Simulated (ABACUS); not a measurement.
**Si: equation of state with TPSS**

Crystal: Si.

```
Si
1.0
     0.00000    2.72185    2.72185
     2.72185    0.00000    2.72185
     2.72185    2.72185    0.00000
Si
2
Direct
  0.50000 0.50000 0.50000
  0.75000 0.75000 0.75000
```

| Property | Result |
| --- | --- |
| Program | ABACUS 3.10.1 |
| Task | equation of state |
| Functional | TPSS |
| Potentials or basis | SG15 ONCV 1.2 PBE |
| Cutoff | 939 eV |
| Density cutoff | 3755 eV |
| Basis | plane waves |
| k mesh | 5 × 5 × 5 |
| Occupations | fermi-dirac, width 0.05 eV |
| Spin | no spin polarisation |

```yaml
Equilibrium_volume: 20.54 Å³/atom
Bulk_modulus: 89 GPa
Pressure_derivative_of_the_bulk_modulus: "4.2 (rough: it moves with the points fitted)"
```

Energy against volume, from the lowest point:
```csv
volume (Å³/atom),energy (meV/atom)
18.955,39.00
19.761,8.73
20.568,0.00
21.375,8.79
```

All runs of the series together: 26 s on 4 threads of Intel(R) Xeon(R) Platinum 8375C CPU @ 2.90GHz (Ice Lake), with other jobs on the host.

Caveat: the k mesh is coarse (spacing up to 0.40 Å⁻¹), so the values aren't converged; the potentials were made for another functional, which shifts forces and pressure.
